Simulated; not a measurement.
## YbMn2Sb2

**What was measured.** A cell as deposited of trigonal YbMn2Sb2 (space group P-3m1), temperature not stated, from the Crystallography Open Database (1979), has a, c = 4.522, 7.439 Å and 26.35 Å³/atom.

The computed numbers are results of r²SCAN, scalar-relativistic (collinear spin) in a plane-wave PAW code at 500 eV, 8×8×4 k-mesh, Gaussian smearing of 0.05 eV; PAW files: the program's generated set soft_2.

```yaml
crystal:
  lattice:
    - [4.50112, 0.00000, 0.00000]
    - [-2.25056, 3.89808, 0.00000]
    - [0.00000, 0.00000, 7.29713]
  atoms:
    - { symbol: Yb, position: [0.00000, 0.00000, 0.00000] }
    - { symbol: Mn, position: [0.33333, 0.66667, 0.62202] }
    - { symbol: Mn, position: [0.66667, 0.33333, 0.37798] }
    - { symbol: Sb, position: [0.33333, 0.66667, 0.24908] }
    - { symbol: Sb, position: [0.66667, 0.33333, 0.75092] }
```

The chain of runs began from a cell as deposited in COD, expanded in volume.

Magnetic state: antiferromagnetic, site spin moments Mn 4.21, -4.21 μB.

The cell above was scaled in volume, and shape and atoms were relaxed at each volume within its symmetry. Energies are counted from the cell above.

Cell and atoms are those of this level's equilibrium.

```csv
V (Å³/atom),ΔE (meV/atom),P from the stress (GPa)
24.582,6.52,2.13
25.095,1.55,1.00
25.607,0.00,-0.02
26.119,1.54,-0.94
26.631,5.88,-1.77
27.399,17.06,-2.87
```

Q: Do the energies and the pressures agree? Compare −ΔE/ΔV between neighbouring points (1 meV/Å³ = 0.1602 GPa) with the mean of their pressures.

A: 
```csv
interval (Å³/atom),−ΔE/ΔV (GPa),mean P (GPa)
24.58 to 25.09,1.6,1.6
25.09 to 25.61,0.5,0.5
25.61 to 26.12,-0.5,-0.5
26.12 to 26.63,-1.4,-1.4
26.63 to 27.40,-2.3,-2.3
```
They differ by 0.01 GPa at most.

Q: What do the two routes give for V0, B0 and B0′?

A: A third-order Birch–Murnaghan fit of the energies: V0 = 25.60 Å³/atom, B0 = 48 GPa, B0′ = 4.0. A polynomial of P in ln V, with B = −dP/d ln V at P = 0: V0 = 25.60 Å³/atom, B0 = 48 GPa, B0′ = 4.0.

The largest spin moment goes from 4.14 to 4.29 μB along the curve.

Gaps on the mesh from the smallest volume to the largest (eV): metal, metal, metal, 0.03, 0.05, 0.08.

B0·V0 = 48.4 GPa × 25.60 Å³ = 7.73 eV/atom sets the scale: near the minimum ΔE ≈ ½ B0 V0 x², with x = V/V0 − 1, and a pressure of 0.5 GPa squeezes the volume by about 1 %. At the ends of the curve: x = −4.0 % predicts 6.1 meV/atom and the run gives 6.5; x = +7.0 % predicts 19.1 meV/atom and the run gives 17.1. Compression costs more and expansion less than the parabola says, since the crystal stiffens as it shrinks; B0′ measures that.

The site moments grow with the volume, as the open shell mixes less with its neighbours.

**Comparison.** The computed cell (4.501, 7.297 Å, 25.61 Å³/atom) differs from the database's by −2.8 % in volume, about −0.9 % in length. The axes miss by −0.5 %, −1.9 %. The static lattice lacks zero-point motion and thermal expansion, roughly 1.0 to 2.5 % in volume at 300 K (room temperature assumed) by Grüneisen's rule, γ·3k_BT/(B0·V0) with γ of 1 to 2.5; that is too little for this miss.

Without a U the 4f levels of Yb lie too near the Fermi level, so their share of the states there, and what hangs on it, is overstated. For elements this heavy, spin–orbit coupling would shift levels and gaps; it isn't included here. The run wasn't fully tested for a lower electronic state. Site moments are of spin, integrated over atomic spheres. At this volume the filled and empty bands only touch, so this is a zero-gap semimetal rather than a metal, and a semilocal functional can cause such a touching.

YbMn2Sb2 is described well by the Zintl count: divalent Yb and high-spin d⁵ Mn donate their electrons to Sb, filling its p shell. The Mn moment of 4.21 μB fits this picture, with Mn–Sb covalency moving some spin density off the metal and keeping it below the ionic limit.

Charge balance allows a gap but doesn't guarantee one, because broad Sb p and Mn d bands can still meet. Expansion weakens their overlap and narrows them, which probably explains why a small gap opens. The measured volume lies in the range where the computed gap is already open, so the band touching at equilibrium owes something to the undersized cell and is weak evidence for a semimetal.

The contraction is mainly along c, the stacking direction of the Mn–Sb layers and the Yb sheets. This suggests overbound Yb–Sb contacts, possibly through spurious 4f participation, though a change within the Mn–Sb layers could also contribute. With only one magnetic arrangement computed, neither the preference for antiferromagnetism nor the exchange strength is established.

Run times: 6 of the runs behind this (inputs of 5 atoms) took 1.7 to 2 min of wall time each (median 1.8 min), on 4 threads of Intel Xeon Platinum 8488C (Sapphire Rapids). Launch command: `dft run input.yaml --threads 4 --pin off --max-ram 7168MiB --backend cpu --events-out ev --progress --plain --runs-dir out`. The hosts were shared with other jobs. The program was a development build.
